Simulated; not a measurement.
The system is CO2.

```
CELL_PARAMETERS angstrom
2.63591 -2.38738 0.00000
2.63591 2.38738 0.00000
0.00000 0.00000 6.58717
ATOMIC_POSITIONS crystal
O 0.30651 0.69349 0.60816
O 0.69349 0.30651 0.39184
O 0.19349 0.80651 0.10816
O 0.80651 0.19349 0.89184
C 0.50000 0.50000 0.50000
C 0.00000 0.00000 0.00000
```

The cell comes from a database or a generator and needn't be the stable form of this composition.

- Program: an electronic-structure code
- Task: relaxation of cell and atoms
- Functional: PBEsol
- Potentials or basis: built-in PAW
- Cutoff: 420 eV (not typed: the program's choice for these potentials)
- k mesh: 8 × 8 × 4
- Occupations: fermi-dirac, width 0.05 eV
- Spin: no spin polarisation

At the start: volume 13.82 Å³/atom.

Question: Where does the relaxation end?

Answer: It ends after 24 steps and the volume is 16.94 Å³/atom (+22.6 %); space group Cmce (No. 64, to 0.05 Å).

The path:
```
step  energy change (eV)  largest force (eV/Å)  volume (Å³)
   1              0.0000                0.0412        82.91
   2              0.0153                0.1051        89.43
   3              0.0066                0.0010        87.94
   4              0.0069                0.0008        88.01
   5              0.0070                0.0006        88.03
   6             -0.0272                0.0031        88.03
   7             -0.0213                0.0385        90.68
   8             -0.0113                0.3170        92.43
   9             -0.0055                0.0249        93.75
  10             -0.0056                0.0043        93.77
  11             -0.0433                0.0020        93.77
  12             -0.0339                0.0100        96.30
  13             -0.0229                0.1369        98.14
  14             -0.0201                0.0200        98.73
  15             -0.0195                0.0003        98.84
  16             -0.0490                0.0017        98.84
  17             -0.0451                0.0017        99.83
  18             -0.0414                0.0001       100.62
  19             -0.0499                0.0007       100.62
  20             -0.0481                0.0005       101.06
  21             -0.0470                0.0003       101.31
  22             -0.0502                0.0005       101.31
  23             -0.0487                0.0004       101.65
  24             -0.0503                0.0004       101.65
```

Final structure:
```yaml
crystal:
  lattice:
    - [2.87827, -2.58955, 0.00000]
    - [2.87827, 2.58955, 0.00000]
    - [0.00000, 0.00000, 6.81903]
  atoms:
    - { symbol: O, position: [0.31773, 0.68227, 0.60064] }
    - { symbol: O, position: [0.68227, 0.31773, 0.39936] }
    - { symbol: O, position: [0.18227, 0.81773, 0.10064] }
    - { symbol: O, position: [0.81773, 0.18227, 0.89936] }
    - { symbol: C, position: [0.50000, 0.50000, 0.50000] }
    - { symbol: C, position: [0.00000, 0.00000, 0.00000] }
```

Caveat: the volume moved by over 15 %; the plane-wave basis is chosen anew once the cell has moved, so the energies of steps on either side of that aren't comparable; the pressure holds a Pulay correction of +0.7 GPa for the finite cutoff; the PAW data sets come from PBE, with cores solved anew for the run's functional, which leaves a small shift of forces and pressure.

The PBEsol cell relaxation behind this (6 atoms in its input) took 70 s (wall time) on 2 threads of Intel Xeon Platinum 8259CL (Skylake/Cascade Lake), with a peak memory of 0.5 GiB. The command was `dft run input.yaml --threads 2 --pin off --max-ram 5632MiB --backend cpu --events-out ev --progress --plain --runs-dir out`. The host was shared, and the program was a development build.
